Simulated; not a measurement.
Run this with the program's Python interface and show what comes out.

The script, `run_ecut.py`:
```python
'''Convergence of HgTe with the plane-wave cutoff.'''

import warnings

import dft as az
import matplotlib.pyplot as plt

warnings.simplefilter('ignore', az.DeckWarning)

system = (
    az.Lattice.of([4.662926, 0.0, 0.0], [-2.331463, 4.038212, 0.0], [0.0, 0.0, 10.408003])
    .atom('Hg', [0.688319, 0.688319, 0.0])
    .atom('Hg', [0.311681, 0.0, 2 / 3])
    .atom('Hg', [0.0, 0.311681, 1 / 3])
    .atom('Te', [0.513717, 0.513717, 0.5])
    .atom('Te', [0.486283, 0.0, 1 / 6])
    .atom('Te', [0.0, 0.486283, 5 / 6])
)

job = system.calculation()
job = job.functional('lda')
job = job.kpoints(6, 6, 2, center='gamma')
job = job.occupations('Fixed')
job = job.stress()

rows = []
for value in [250, 300, 350, 400, 450, 500]:
    summary = job.basis(value).run().report
    rows.append((value, summary['free_energy_ev'] / len(summary['lattice']['sites']), summary['n_iterations'], sum(summary['stress_gpa'][i][i] for i in range(3)) / 3, summary['n_pw']))

print(' cutoff (eV)   F/atom (eV)    iterations       P (GPa)   plane waves')
for row in rows:
    print(f'{str(row[0]):>12s}  {row[1]:12.5f}  {row[2]:12d}  {row[3]:12.3f}  {row[4]:12d}')

# the last row is the reference
for row in rows[:-1]:
    shift = 1000 * (row[1] - rows[-1][1])
    print(f'{row[0]}: {shift:+.2f} meV/atom' + ('  (within 2 meV)' if abs(shift) < 2 else ''))
plt.figure(figsize=(4.5, 3))
plt.plot([str(row[0]) for row in rows], [1000 * (row[1] - rows[-1][1]) for row in rows], 'o-')
plt.xlabel('cutoff (eV)')
plt.ylabel('F - F(last) (meV/atom)')
plt.tight_layout()
plt.savefig('ecut.png', dpi=100)
```

```console
$ python run_ecut.py
 cutoff (eV)   F/atom (eV)    iterations       P (GPa)   plane waves
         250  -10173.71943             7        -3.020          1731
         300  -10174.77200             7        -3.075          2369
         350  -10174.85898             7        -3.153          2917
         400  -10174.86198             7        -3.161          3615
         450  -10174.86311             7        -3.162          4201
         500  -10174.86368             7        -3.163          4975
250: +1144.25 meV/atom
300: +91.67 meV/atom
350: +4.70 meV/atom
400: +1.69 meV/atom  (within 2 meV)
450: +0.57 meV/atom  (within 2 meV)
```

From 400 eV on it stays within 2 meV an atom of the value at 500 eV; the first row (250 eV) is off by 1144.2 meV and the last but one by 0.57 meV. The energy falls steadily, as expected when plane waves are added. The pressure moves from -3.02 to -3.16 GPa (the program's stress holds a Pulay correction, so it settles early). The last run costs about 2.7 times the first.

Notes:
- Pressure is positive in compression.
- Spin-orbit coupling, which matters for elements this heavy, is left out.
- This cell is a computed structure, which may not be the phase found in nature.
- Shifts are counted from the last row, which is itself no proven limit.
- The script silences the warnings on its input, which a real study should read.
- Hardware and time: 46 s on 1 thread of Intel(R) Xeon(R) Processor @ 2.30GHz, with other jobs on the host, peak memory 0.71 GiB.
